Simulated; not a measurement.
**How much do the gradients of CaB4O7 depend on the method?**

Cell: a Materials Project structure (computed, not necessarily an observed phase), atoms as given.

Space group Pmn2_1 (No. 31); a = 10.5621, b = 4.3581, c = 4.1833 Å.

| site | Wyckoff | site symmetry | x | y | z |
| --- | --- | --- | --- | --- | --- |
| Ca | 2a | m.. | 0.5000 | 0.8001 | 0.6043 |
| B3 | 4b | 1 | 0.7493 | 0.1782 | 0.6130 |
| B5 | 4b | 1 | 0.8796 | 0.6734 | 0.5913 |
| O11 | 4b | 1 | 0.3624 | 0.6479 | 0.1677 |
| O14 | 4b | 1 | 0.3665 | 0.2772 | 0.7502 |
| O17 | 2a | m.. | 0.0000 | 0.7839 | 0.7009 |
| O19 | 4b | 1 | 0.7748 | 0.8627 | 0.7540 |

One atom of each set is listed.

First run. All values are calculated (DFT, PBE, plane waves and PAW, scalar-relativistic, 420 eV cutoff, Γ-centred 3×6×6 k-points, Fermi–Dirac smearing 0.02 eV), not measured.

```tsv
site	V_zz (10²¹ V/m²)	η
Ca	1.29	0.73
B3	-0.88	0.81
B5	0.85	0.30
O11	8.96	0.52
O14	9.06	0.50
O17	9.91	0.78
O19	-11.55	0.15
```

Second run. The same atoms and settings, except that the functional is r2SCAN and the cutoff is 500 eV.

**Question.** Given the first result, estimate the second.

**Answer.** 

```
site    V_zz     η  change of V_zz
  Ca    1.35  0.70           +0.06
  B3   -0.92  0.78           -0.04
  B5    0.87  0.31           +0.02
 O11    9.01  0.52           +0.05
 O14    9.11  0.50           +0.05
 O17    9.99  0.77           +0.08
 O19  -11.52  0.15           +0.03
```

The largest change of V_zz is on O17, from 9.91 to 9.99. In per cent, |V_zz| changes by +5 on Ca, +3 to +4 on B, 0 to +1 on O (all sites that start above 0.5).

For the first run: At this cell the PBE pressure is 7 GPa, so with PBE the cell would grow if it were relaxed. The entry's cell may itself be off. The largest force is 0.3 eV/Å, so the atoms aren't at the calculated equilibrium and relaxing them would move these values.

Run times: of two timed runs behind this (inputs of 24 atoms), the shorter took 99 s of wall time and the longer 2.8 min, on one thread of Arm Neoverse V1. Launch command: `dft run input.yaml --threads 1 --pin off --max-ram 2560MiB --backend cpu --events-out ev --progress --plain --runs-dir out`. The hosts were shared with other jobs. The program was a development build.
